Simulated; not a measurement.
**PaAs2 (database structure): how the settings move a single-point run**

How sensitive is a single-point run of PaAs2 (database structure) to its settings? A reference run comes first, then four runs with altered input.

Program: an electronic-structure code. Level of theory: reference: DFT PBE, plane waves, PAW, scalar-relativistic, no spin polarisation. These are calculated values, not measurements.

### Step 1. The structure to begin with

The structure is tetragonal, space group P4/nmm (No. 129). The conventional cell has a = 4.006 Å, b = 4.006 Å, c = 8.204 Å, α = 90.00°, β = 90.00°, γ = 90.00°. Around As (site symmetry 4mm) lie 4 Pa at 2.88 Å. Around As (site symmetry -4m2) lie 4 As at 2.83 Å and 4 Pa at 2.96 Å. Pa (site symmetry 4mm) is surrounded by 8 As at 2.88 to 2.96 Å.

As a file:

```
CELL_PARAMETERS angstrom
4.00574 0.00000 0.00000
0.00000 4.00574 0.00000
0.00000 0.00000 8.20430
ATOMIC_POSITIONS crystal
As 0.00000 0.50000 0.33000
As 0.50000 0.00000 0.67000
As 0.00000 0.00000 0.00000
As 0.50000 0.50000 0.00000
Pa 0.00000 0.50000 0.73500
Pa 0.50000 0.00000 0.26500
```

### Step 2. Reference

input.yaml reads:

```yaml
crystal:
  lattice:
    - [4.005739, 0.0, 0.0]
    - [0.0, 4.005739, 0.0]
    - [0.0, 0.0, 8.204295]
  atoms:
    - { symbol: As, position: [0.0, 0.5, 0.33] }
    - { symbol: As, position: [0.5, 0.0, 0.67] }
    - { symbol: As, position: [0.0, 0.0, 0.0] }
    - { symbol: As, position: [0.5, 0.5, 0.0] }
    - { symbol: Pa, position: [0.0, 0.5, 0.735] }
    - { symbol: Pa, position: [0.5, 0.0, 0.265] }
  symmetry: { tolerance: 0.0003 }
kpoints:
  mp_grid: { grid: [5, 5, 3], shift: [0, 0, 0] }
magnetization:
  spin_polarized: false
scf:
  occupations: { method: fermi_dirac }
hamiltonian:
  pseudopotentials: { kind: paw }
  xc: pbe
basis:
  ecutwfc: 420
output:
  forces: true
  stress: true
  eigenvalues: true
```

On the command line:

```bash
$ dft run input.yaml --threads 1 --pin off --max-ram 2560MiB --backend cpu --events-out ev --progress --plain --runs-dir out
```

What it wrote (excerpt; [...] marks lines left out):

```text
Warning: RAYON_NUM_THREADS=1 ignored (pool sized by the plan → 1); use --threads N
band count auto-derived: 61 (N_el = 86.0; filled up to band 43; 52 by the electrons, moments and atoms)
[...]
Pseudopotentials: kind: paw
Pseudopotential: As, paw, valence charge 15, recommended cutoff 420 eV (normal), As.paw
Pseudopotential: Pa, paw, valence charge 13, recommended cutoff 420 eV (normal), Pa.paw
Functional definition: PBE
[...]
Crystal: 6 atoms, lattice volume = 131.646 Å³
Basis set: ecut = 420 eV, 2571 PW (Γ), exchange–correlation on 54×54×120 points (8 copies of the dense FFT grid, shifted against one another)
Bands: 61, of which v1, the nominal top of the filled ones, is band 43 counted from 1 (42 counted from 0)
Symmetry: 16 space group operations
Space group: P4/nmm (ITA 129), of the structure as read, at distance tolerance 1.5e-3 Å
k-points: 12 of 75
[...]
SCF iter   1: F=—  HF=-46725.411623 eV  |F-HF|=—  |Δ(HF+E_count)|=         —  Δρ=8.13e-3  dr2=2.17e-2  ethr=1.77e-3  ⟨swp⟩=5.3  Hψ=2676  notcnv=0
[...]
SCF iter   8: F=-46725.436676 eV  HF=-46725.436676 eV  |F-HF|=5.05e-8  |Δ(HF+E_count)|=   1.44e-7  Δρ=5.08e-6  dr2=6.07e-8  ethr=1.16e-10  ⟨swp⟩=5.0  Hψ=2408  notcnv=0
[...]
SCF converged after 8 iterations
Free energy (F): -46725.436676 eV
[...]
E sigma→0 (E₀):  -46725.368923 eV
Entropy (-TS):   -0.135505 eV (-22.584 meV/atom)
Fermi energy:    14.642090 eV
[...]
--- Forces (eV/Å), atoms counted from 1 ---
  atom   1  As    -0.00000000     0.00000000     1.09160994
  atom   2  As     0.00000000     0.00000000    -1.09160994
  atom   3  As     0.00000000     0.00000000     0.00000000
  atom   4  As    -0.00000000     0.00000000     0.00000000
  atom   5  Pa     0.00000000     0.00000000    -0.99256976
  atom   6  Pa    -0.00000000     0.00000000     0.99256976
[...]
--- Stress (GPa, compression-positive) ---
        2.694804      -0.000000      -0.000000
       -0.000000       2.694804      -0.000000
       -0.000000      -0.000000       2.039526
  P = ⅓ Tr σ = 2.4764 GPa (24.764 kbar)
--- Band table (eV; the first three rows and the last of 12) ---
[...]
```

Run time: 6.5 s. Hardware: 1 thread of Arm Neoverse V1, shared host; peak memory 0.41 GiB.

### Step 3. Changed: mp_grid.shift [0.5, 0.5, 0.5], scf.algorithm direct_min, accuracy medium

Changes to input.yaml since step 2:

```diff
@@ -14,3 +14,3 @@
 kpoints:
-  mp_grid: { grid: [5, 5, 3], shift: [0, 0, 0] }
+  mp_grid: { grid: [5, 5, 3], shift: [0.5, 0.5, 0.5] }
 magnetization:
@@ -19,2 +19,3 @@
   occupations: { method: fermi_dirac }
+  algorithm: direct_min
 hamiltonian:
@@ -28 +29,6 @@
   eigenvalues: true
+  write_density: true
+  write_potential: true
+  elf: true
+  volumetric_format: npy
+accuracy: medium
```

On the command line:

```bash
$ dft run input.yaml --threads 1 --pin off --max-ram 2560MiB --backend cpu --events-out ev --progress --plain --runs-dir out
```

What it wrote (excerpt; [...] marks lines left out):

```text
Warning: RAYON_NUM_THREADS=1 ignored (pool sized by the plan → 1); use --threads N
band count auto-derived: 61 (N_el = 86.0; filled up to band 43; 52 by the electrons, moments and atoms)
[...]
Pseudopotentials: kind: paw
Pseudopotential: As, paw, valence charge 15, recommended cutoff 420 eV (normal), As.paw
Pseudopotential: Pa, paw, valence charge 13, recommended cutoff 420 eV (normal), Pa.paw
Functional definition: PBE
[...]
Crystal: 6 atoms, lattice volume = 131.646 Å³
Basis set: ecut = 420 eV, 2571 PW (Γ), exchange–correlation on 54×54×120 points (8 copies of the dense FFT grid, shifted against one another)
Bands: 61, of which v1, the nominal top of the filled ones, is band 43 counted from 1 (42 counted from 0)
Symmetry: 16 space group operations
Space group: P4/nmm (ITA 129), of the structure as read, at distance tolerance 1.5e-3 Å
k-points: 12 of 75
[...]
SCF converged after 6 iterations
Stability not checked: this state was not tested for a lower state beside it, because a direct minimisation reached the state, and no test of it is asked (direct_minimisation; see scf.lower_state_search)
Free energy (F): -46725.432662 eV
[...]
E sigma→0 (E₀):  -46725.363685 eV
Entropy (-TS):   -0.137953 eV (-22.992 meV/atom)
Fermi energy:    14.634407 eV
[...]
--- Forces (eV/Å), atoms counted from 1 ---
  atom   1  As    -0.00000000     0.00000000     1.12224017
  atom   2  As     0.00000000     0.00000000    -1.12224017
  atom   3  As     0.00000000     0.00000000     0.00000000
  atom   4  As    -0.00000000     0.00000000    -0.00000000
  atom   5  Pa     0.00000000     0.00000000    -1.02320908
  atom   6  Pa    -0.00000000     0.00000000     1.02320908
[...]
--- Stress (GPa, compression-positive) ---
        2.578755      -0.000000      -0.000000
       -0.000000       2.578755      -0.000000
       -0.000000      -0.000000       2.253770
  P = ⅓ Tr σ = 2.4704 GPa (24.704 kbar)
--- Band table (eV; the first three rows and the last of 12) ---
[...]
```

Run time: 34 s. Hardware: 1 thread of Arm Neoverse V1, shared host; peak memory 0.55 GiB.

Changing the k-point mesh and solver moves the energy by +0.7 meV/atom, and the largest force goes from 1.09 to 1.12 eV/Å. The energy is not variational in the mesh, so the sign tells nothing.

### Step 4. Changing settings: spin_polarized true, chi_scale 0.3

Changes to input.yaml since step 2:

```diff
@@ -16,5 +16,6 @@
 magnetization:
-  spin_polarized: false
+  spin_polarized: true
 scf:
   occupations: { method: fermi_dirac }
+  initial_density: { chi_scale: 0.3 }
 hamiltonian:
@@ -28 +29,5 @@
   eigenvalues: true
+  write_density: true
+  write_potential: true
+  elf: true
+  volumetric_format: npy
```

On the command line:

```bash
$ dft run input.yaml --threads 1 --pin off --max-ram 2560MiB --backend cpu --events-out ev --progress --plain --runs-dir out
```

What it wrote (excerpt; [...] marks lines left out):

```text
Warning: RAYON_NUM_THREADS=1 ignored (pool sized by the plan → 1); use --threads N
band count auto-derived: 61 (N_el = 86.0; filled up to band 43; 56 by the electrons, moments and atoms)
[...]
Pseudopotentials: kind: paw
Pseudopotential: As, paw, valence charge 15, recommended cutoff 420 eV (normal), As.paw
Pseudopotential: Pa, paw, valence charge 13, recommended cutoff 420 eV (normal), Pa.paw
Functional definition: PBE
[...]
Crystal: 6 atoms, lattice volume = 131.646 Å³
Basis set: ecut = 420 eV, 2571 PW (Γ), exchange–correlation on 54×54×120 points (8 copies of the dense FFT grid, shifted against one another)
Bands: 61, of which v1, the nominal top of the filled ones, is band 43 counted from 1 (42 counted from 0)
Symmetry: 16 space group operations
Space group: P4/nmm (ITA 129), of the structure as read, at distance tolerance 1.5e-3 Å
k-points: 12 of 75
[...]
Starting moments: Σ|m| = 6 μB in the open shells of 2 of 6 sites, parallel; the input types none
[...]
WARN: the starting moments were not kept: the SCF closed with an absolute magnetisation of 3.6e-6 μB, where they sum to 6 μB in size (2 sites). That is at most 0.1 of that sum. Measured as dr2_m measures the in/out step, that magnetisation stands 8.3e-13 eV from none, at or under the [...]
Spin contamination: 0.0000 ħ² per cell (⟨S²⟩ above its minimum at these occupations)
Per-site moments (μB) at R_I (Å): [(-3.209334399891909e-7, 1.1889277016623043), (-3.2093343952445356e-7, 1.1889277016623043), (-1.5834695658042722e-7, 1.1684001493574108), (-1.5834695665391603e-7, 1.1684001493574108), (7.310503701488198e-7, 1.1889277016623043), (7.310503703078642e-7, [...]
Free energy (F): -46725.436676 eV
[...]
E sigma→0 (E₀):  -46725.368923 eV
Entropy (-TS):   -0.135506 eV (-22.584 meV/atom)
Fermi energy:    14.642094 eV
[...]
--- Forces (eV/Å), atoms counted from 1 ---
  atom   1  As    -0.00000000     0.00000000     1.09163551
  atom   2  As     0.00000000     0.00000000    -1.09163551
  atom   3  As     0.00000000     0.00000000     0.00000000
  atom   4  As    -0.00000000     0.00000000    -0.00000000
  atom   5  Pa     0.00000000     0.00000000    -0.99277785
  atom   6  Pa    -0.00000000     0.00000000     0.99277785
[...]
--- Stress (GPa, compression-positive) ---
        2.694820      -0.000000      -0.000000
       -0.000000       2.694820      -0.000000
       -0.000000      -0.000000       2.039465
  P = ⅓ Tr σ = 2.4764 GPa (24.764 kbar)
--- Band table (eV; the first three rows and the last of 24) ---
[...]
```

Wall time 69 s (1 thread of Arm Neoverse V1, shared host); peak memory 0.56 GiB.

With the changed spin polarisation and start the energy stays within 0.5 meV/atom: no moment survives, so both runs end on the same non-magnetic state.

### Step 5. The same system, input altered

Changes to input.yaml since step 2:

```diff
@@ -19,2 +19,3 @@
   occupations: { method: fermi_dirac }
+  convergence: { dr2_threshold: 0.0001 }
 hamiltonian:
@@ -23,3 +24,3 @@
 basis:
-  ecutwfc: 420
+  ecutwfc: "40.4 Ry"
 output:
```

On the command line:

```bash
$ dft run input.yaml --threads 1 --pin off --max-ram 2560MiB --backend cpu --events-out ev --progress --plain --runs-dir out
```

What it wrote (excerpt; [...] marks lines left out):

```text
Warning: scf.convergence.dr2_threshold = 1e-4 eV is looser than this run's default, which is 1e-7 eV or tighter. The error in the forces grows as the threshold's square root, so leave the key out unless less accurate forces are enough
Warning: output.stress: scf.convergence.dr2_threshold = 1e-4 eV is looser than the 6e-10 eV advised for a printed stress (1e-10 eV for each atom of the cell: 6). What an SCF threshold leaves in a stress goes as its square root, and in the free energy as the threshold itself, and one [...]
Warning: RAYON_NUM_THREADS=1 ignored (pool sized by the plan → 1); use --threads N
band count auto-derived: 61 (N_el = 86.0; filled up to band 43; 52 by the electrons, moments and atoms)
[...]
Pseudopotentials: kind: paw
Pseudopotential: As, paw, valence charge 15, recommended cutoff 420 eV (normal), As.paw
Pseudopotential: Pa, paw, valence charge 13, recommended cutoff 420 eV (normal), Pa.paw
Functional definition: PBE
[...]
Crystal: 6 atoms, lattice volume = 131.646 Å³
Basis set: ecut = 549.6700021689576 eV, 3871 PW (Γ), exchange–correlation on 64×64×128 points (8 copies of the dense FFT grid, shifted against one another)
[...]
Symmetry: 16 space group operations
Space group: P4/nmm (ITA 129), of the structure as read, at distance tolerance 1.5e-3 Å
k-points: 12 of 75
[...]
SCF iter   1: F=—  HF=-46725.417010 eV  |F-HF|=—  |Δ(HF+E_count)|=         —  Δρ=8.16e-3  dr2=2.17e-2  ethr=1.77e-3  ⟨swp⟩=5.2  Hψ=2695  notcnv=0
[...]
SCF iter   6: F=-46725.441636 eV  HF=-46725.441640 eV  |F-HF|=4.61e-6  |Δ(HF+E_count)|=   1.91e-6  Δρ=3.32e-5  dr2=5.45e-6  ethr=2.43e-8  ⟨swp⟩=2.9  Hψ=2179  notcnv=0
[...]
SCF converged after 6 iterations
Free energy (F): -46725.441636 eV
[...]
E sigma→0 (E₀):  -46725.373881 eV
Entropy (-TS):   -0.135509 eV (-22.585 meV/atom)
Fermi energy:    14.641529 eV
[...]
--- Forces (eV/Å), atoms counted from 1 ---
  atom   1  As    -0.00000000     0.00000000     1.09096783
  atom   2  As     0.00000000     0.00000000    -1.09096783
  atom   3  As     0.00000000     0.00000000     0.00000000
  atom   4  As    -0.00000000     0.00000000    -0.00000000
  atom   5  Pa     0.00000000     0.00000000    -0.98985110
  atom   6  Pa    -0.00000000     0.00000000     0.98985110
[...]
--- Stress (GPa, compression-positive) ---
        2.684717      -0.000000      -0.000000
       -0.000000       2.684717      -0.000000
       -0.000000      -0.000000       2.031145
  P = ⅓ Tr σ = 2.4669 GPa (24.669 kbar)
--- Band table (eV; the first three rows and the last of 12) ---
[...]
```

Wall time 7.9 s (1 thread of Arm Neoverse V1, shared host); peak memory 0.47 GiB.

### Step 6. Can this result be trusted?

The program finished normally, with warnings (force scf threshold loose, stress scf threshold loose). Its log warns: «scf.convergence.dr2_threshold = 1e-4 eV is looser than this run's default, which is 1e-7 eV or tighter. The error in the forces grows as the threshold's square root ...»

Look at the input: scf.convergence.dr2_threshold is 0.0001. With so loose a criterion, "converged" says little: forces and stress carry the leftover error to first order.

To undo it: delete scf.convergence.dr2_threshold (the default then holds).

Changing the convergence setting and cutoff moves the energy by -0.8 meV/atom. More plane waves (549.67 against 420 eV) lower the energy, so the reference carries about that much basis error.

### Step 7. Changing settings: symmetry.detect false, tolerance left out

Changes to input.yaml since step 2:

```diff
@@ -12,3 +12,3 @@
     - { symbol: Pa, position: [0.5, 0.0, 0.265] }
-  symmetry: { tolerance: 0.0003 }
+  symmetry: { detect: false }
 kpoints:
@@ -28 +28,5 @@
   eigenvalues: true
+  write_density: true
+  write_potential: true
+  elf: true
+  volumetric_format: npy
```

On the command line:

```bash
$ dft run input.yaml --threads 1 --pin off --max-ram 2560MiB --backend cpu --events-out ev --progress --plain --runs-dir out
```

What it wrote (excerpt; [...] marks lines left out):

```text
Warning: RAYON_NUM_THREADS=1 ignored (pool sized by the plan → 1); use --threads N
band count auto-derived: 61 (N_el = 86.0; filled up to band 43; 52 by the electrons, moments and atoms)
[...]
Pseudopotentials: kind: paw
Pseudopotential: As, paw, valence charge 15, recommended cutoff 420 eV (normal), As.paw
Pseudopotential: Pa, paw, valence charge 13, recommended cutoff 420 eV (normal), Pa.paw
Functional definition: PBE
[...]
Crystal: 6 atoms, lattice volume = 131.646 Å³
Basis set: ecut = 420 eV, 2571 PW (Γ), exchange–correlation on 54×54×120 points (8 copies of the dense FFT grid, shifted against one another)
Bands: 61, of which v1, the nominal top of the filled ones, is band 43 counted from 1 (42 counted from 0)
Symmetry: 1 space group operations
k-points: 38 of 75 (time reversal used)
[...]
SCF iter   1: F=—  HF=-46725.411689 eV  |F-HF|=—  |Δ(HF+E_count)|=         —  Δρ=8.13e-3  dr2=2.17e-2  ethr=1.77e-3  ⟨swp⟩=5.4  Hψ=8547  notcnv=0
[...]
SCF iter   8: F=-46725.436676 eV  HF=-46725.436676 eV  |F-HF|=6.65e-8  |Δ(HF+E_count)|=   1.51e-7  Δρ=5.47e-6  dr2=7.67e-8  ethr=1.16e-10  ⟨swp⟩=9.5  Hψ=14515  notcnv=0
[...]
SCF converged after 8 iterations
Free energy (F): -46725.436676 eV
[...]
E sigma→0 (E₀):  -46725.368923 eV
Entropy (-TS):   -0.135505 eV (-22.584 meV/atom)
Fermi energy:    14.642092 eV
[...]
--- Forces (eV/Å), atoms counted from 1 ---
  atom   1  As    -0.00000021     0.00000104     1.09160876
  atom   2  As     0.00000119    -0.00000003    -1.09160891
  atom   3  As     0.00000020     0.00000074    -0.00000115
  atom   4  As     0.00000091     0.00000050    -0.00000035
  atom   5  Pa    -0.00000297    -0.00000081    -0.99253751
  atom   6  Pa     0.00000003    -0.00000184     0.99254098
[...]
--- Stress (GPa, compression-positive) ---
        2.694818      -0.000003       0.000001
       -0.000003       2.694809       0.000002
        0.000001       0.000002       2.039529
  P = ⅓ Tr σ = 2.4764 GPa (24.764 kbar)
--- Band table (eV; the first three rows and the last of 38) ---
[...]
```

Run time: 48 s. Hardware: 1 thread of Arm Neoverse V1, shared host; peak memory 0.5 GiB.

Energy and cycle count are those of the reference, so the change (use of symmetry) left the result and the number of cycles as they were.

### Step 8. All runs together

| run | ending | energy change | pressure (GPa) | gap (eV) | force (eV/Å) | cycles | time |
| --- | --- | --- | --- | --- | --- | --- | --- |
| reference | converged | 0 | 2.5 | 0.00 | 1.09 | 8 | 6.5 s |
| 1: mp_grid.shift [0.5, 0.5, 0.5], scf.algorithm direct_min, accuracy medium | converged | +0.7 meV/atom | 2.5 | 0.00 | 1.12 | 6 | 34 s |
| 2: spin_polarized true, chi_scale 0.3 | converged | 0.0 meV/atom | 2.5 | 0.00 | 1.09 | 14 | 69 s |
| 3: dr2_threshold 0.0001, ecutwfc 40.4 Ry | converged | -0.8 meV/atom | 2.5 | 0.00 | 1.09 | 6 | 7.9 s |
| 4: symmetry.detect false, tolerance left out | converged | 0.0 meV/atom | 2.5 | 0.00 | 1.09 | 8 | 48 s |

Times don't compare one to one where runs were asked for different outputs or read a saved state (see the inputs); cycles may leave out searches for a lower state.

Residual by cycle in the longest SCF loop of each run; runs are numbered as in the table. The quantity is the density residual dr2, in eV.

```
cycle  reference    run 1    run 2    run 3    run 4
    1     0.0217   0.0214       75   0.0217   0.0217
    2    0.00805  0.00114     39.8  0.00806  0.00806
    3     4.2e-4   2.5e-5     2.18   3.8e-4   4.2e-4
    5     2.0e-5   4.3e-8    0.118   2.1e-5   2.1e-5
    6     5.3e-6  5.0e-10   0.0227   5.5e-6   5.5e-6
    7     2.8e-7        -  0.00277        -   3.2e-7
    8     6.1e-8        -  0.00114        -   7.7e-8
    9          -        -   3.3e-4        -        -
   10          -        -   1.1e-5        -        -
   12          -        -   9.4e-8        -        -
   13          -        -   7.4e-8        -        -
   14          -        -   3.8e-9        -        -
```

Of the converged runs whose energies compare with the reference's, «dr2_threshold 0.0001, ecutwfc 40.4 Ry» moves the energy most (-0.8 meV/atom).

Caveats on the reference run: its mesh is coarse for a cell with so small a gap or none.
